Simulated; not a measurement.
A plane-wave DFT run (scalar-relativistic PAW potentials unless the input names others): input and command.

```yaml
crystal:
  lattice:
    - [-1.75, 1.75, 1.61]
    - [1.75, -1.75, 1.61]
    - [1.75, 1.75, -1.61]
  atoms:
    - { symbol: Li, position: [0.0, 0.0, 0.0], spin: 2.0 }
basis:
  ecutwfc: 420
kpoints:
  mp_grid: { grid: [20, 20, 20] }
hamiltonian:
  xc: lda
scf:
  occupations: { method: gaussian, width: 0.15 }
  max_iter: 100
output:
  forces: true
  eigenvalues: true
  stress: true
```

```bash
dft run input.yaml --threads 1 --pin off --max-ram 1228MiB --backend cpu --events-out ev --progress --plain --runs-dir out
```

Question: Will this input run?

Answer: The program refuses it, because of a moment without spin polarisation (crystal.atoms[0].spin: not typed → 2.0). Without that key it is accepted.

Abridged log:
```
Error: inconsistent input (magnetization.spin_polarized): false but per-atom `spin:`, `per_species`, `initial_magnetization`, `magnetic_field`, or `spin_locking` is set
```